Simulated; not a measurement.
Runs of the program on NiS. It takes space group P6_3/mmc (No. 194, hexagonal). Conventional cell: a = 3.425 Å, b = 3.425 Å, c = 5.340 Å, α = 90.00°, β = 90.00°, γ = 120.00°. Ni (site symmetry -3m) is surrounded by 6 S at 2.39 Å and 2 Ni at 2.67 Å. S (site symmetry -6m2) is surrounded by 6 Ni at 2.39 Å.

```csv
task,level,cell,k mesh,cutoff (eV),smearing,points for each segment of the path,mesh quality,gap on the mesh (eV),pressure (GPa),moment (μB),relaxed volume (Å³/atom)
band structure,PBEsol,as given,9 × 9 × 5,420,fermi-dirac 0.05 eV,14,not flagged,none,-8.5,0.00,-
single point,PBE,as given,9 × 9 × 5,420,gaussian 0.03 eV,-,not flagged,none,-1.6,(a),-
relaxation of cell and atoms,LDA,relaxed,9 × 9 × 5,420,fermi-dirac 0.05 eV,-,not flagged,-,0.0,0.00,12.40
band structure,r2SCAN50,as given,5 × 5 × 3,500,fermi-dirac 0.05 eV,4,coarse,5.28,18.7,4.00,-
relaxation of cell and atoms,RPBE+D3(BJ),relaxed,9 × 9 × 5,420,fermi-dirac 0.05 eV,-,not flagged,none,0.0,0.00,(b)
relaxation of cell and atoms,PBE+D3(BJ),relaxed,9 × 9 × 5,420,fermi-dirac 0.05 eV,-,not flagged,none,0.0,0.00,12.95
single point,PBE,as given,9 × 9 × 5,420,gaussian 0.012 eV,-,not flagged,none,-1.6,0.09,-
relaxation of cell and atoms,PBEsol,relaxed,9 × 9 × 5,420,fermi-dirac 0.05 eV,-,not flagged,-,0.0,0.00,(c)
```

Alike in all rows: potentials or basis built-in PAW; spin collinear, ferromagnetic start.

**Question.** Estimate the missing entries.

**Answer.** (a) 0.08; (b) 11.79; (c) 12.75.

Caveats: some runs use coarse meshes; the starting moments weren't kept (some runs); the PAW data sets come from PBE, with cores solved anew for the run's functional, which leaves a small shift of forces and pressure (some runs); the plane-wave basis is chosen anew once the cell has moved, so the energies of steps on either side of that aren't comparable (some runs); pairwise dispersion overbinds metals, which lowers pressure and volume (some runs); the magnetic or orbital state may not be the lowest (some runs); so large a pressure means that the cell lies far from this level's equilibrium, or that cutoff or potentials fall short (some runs); the thresholds are loose for stress (some runs).

A gap of «none» marks a metal or a gap under the smearing width.

Wall-clock times with 4 atoms in the input: PBE single point (2 runs), 12 to 16 s each; PBEsol band structure, 27 s; LDA cell relaxation, 45 s; PBEsol cell relaxation, 46 s; PBE+D3(BJ) cell relaxation, 51 s; RPBE+D3(BJ) cell relaxation, 55 s; r2SCAN50 band structure, 29 min. They ran on 2 threads of Intel Xeon at 2.5 GHz (Skylake/Cascade Lake). Launch command: `dft run input.yaml --threads 2 --pin off --max-ram 5632MiB --backend cpu --events-out ev --progress --plain --runs-dir out`. This isn't a like-for-like benchmark. The hosts were shared, and the program was a development build.
